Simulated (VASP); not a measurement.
BPO4:

```
CELL_PARAMETERS angstrom
-2.16600 2.16600 3.32000
2.16600 -2.16600 3.32000
2.16600 2.16600 -3.32000
ATOMIC_POSITIONS crystal
P 0.00000 0.00000 0.00000
O 0.00700 0.60900 0.87800
O 0.87100 0.99300 0.60200
O 0.73100 0.12900 0.12200
O 0.39100 0.26900 0.39800
B 0.75000 0.25000 0.50000
```

- Program: VASP 6.6.1
- Task: relaxation of cell and atoms
- Functional: PBEsol
- Dispersion: D3
- Potentials or basis: VASP PAW PBE potentials, release 64 (P, O, B)
- Cutoff: 600 eV
- k mesh: 9 × 9 × 9
- Occupations: fermi-dirac, width 0.05 eV
- Spin: no spin polarisation

At the start: pressure 2.8 GPa; volume 10.38 Å³/atom.

Problem. Where does the relaxation end?

Solution. Over 22 steps the energy falls by 12.4 meV/atom and the volume is 10.36 Å³/atom (-0.3 %); space group I-4 (No. 82, to 0.05 Å).

Step by step:
| step | energy change (eV) | largest force (eV/Å) | pressure (GPa) | volume (Å³) |
| --- | --- | --- | --- | --- |
| 1 | 0.0000 | 1.3818 | 2.79 | 62.30 |
| 2 | 0.2022 | 3.0276 | 0.74 | 63.95 |
| 3 | -0.0627 | 0.2875 | 1.46 | 62.82 |
| 4 | -0.0627 | 0.2759 | 1.48 | 62.81 |
| 5 | -0.0646 | 0.2105 | -2.55 | 63.65 |
| 6 | -0.0681 | 0.1320 | -0.78 | 63.27 |
| 7 | -0.0713 | 0.0624 | -0.50 | 63.10 |
| 8 | -0.0722 | 0.0857 | -0.27 | 62.96 |
| 9 | -0.0721 | 0.1458 | -0.09 | 62.76 |
| 10 | -0.0725 | 0.0460 | -0.18 | 62.86 |
| 11 | -0.0729 | 0.0461 | 0.06 | 62.72 |
| 12 | -0.0732 | 0.0579 | 0.40 | 62.52 |
| 13 | -0.0734 | 0.0467 | 0.30 | 62.50 |
| 14 | -0.0738 | 0.0182 | 0.02 | 62.43 |
| 15 | -0.0737 | 0.0631 | -0.56 | 62.30 |
| 16 | -0.0739 | 0.0250 | -0.22 | 62.38 |
| 17 | -0.0740 | 0.0114 | -0.15 | 62.31 |
| 18 | -0.0740 | 0.0278 | -0.08 | 62.24 |
| 19 | -0.0741 | 0.0128 | 0.02 | 62.17 |
| 20 | -0.0741 | 0.0089 | 0.10 | 62.12 |
| 21 | -0.0741 | 0.0083 | 0.09 | 62.13 |
| 22 | -0.0741 | 0.0088 | 0.03 | 62.14 |

Final structure:
```
P O B
1.0
    -2.15969    2.15969    3.33068
     2.15969   -2.15969    3.33068
     2.15969    2.15969   -3.33068
P O B
1 4 1
Cartesian
  2.1597 2.1597 -3.3307
  3.1988 0.6256 -0.8460
  1.5341 1.0391 4.1766
  -1.0391 1.5341 2.4847
  0.6256 1.1206 0.8460
  0.0000 2.1597 1.6653
```

Caveat: the PAW data sets were made with another functional, which shifts forces and pressure a little.

Timing: the PBEsol+D3 cell relaxation behind this (6 atoms in its input) took 16 min of wall time on one MPI rank of Intel Xeon 6975P-C (Granite Rapids). The command was `mpirun -np 1 vasp_std > vasp.out`. The host was shared, so the time is rough.
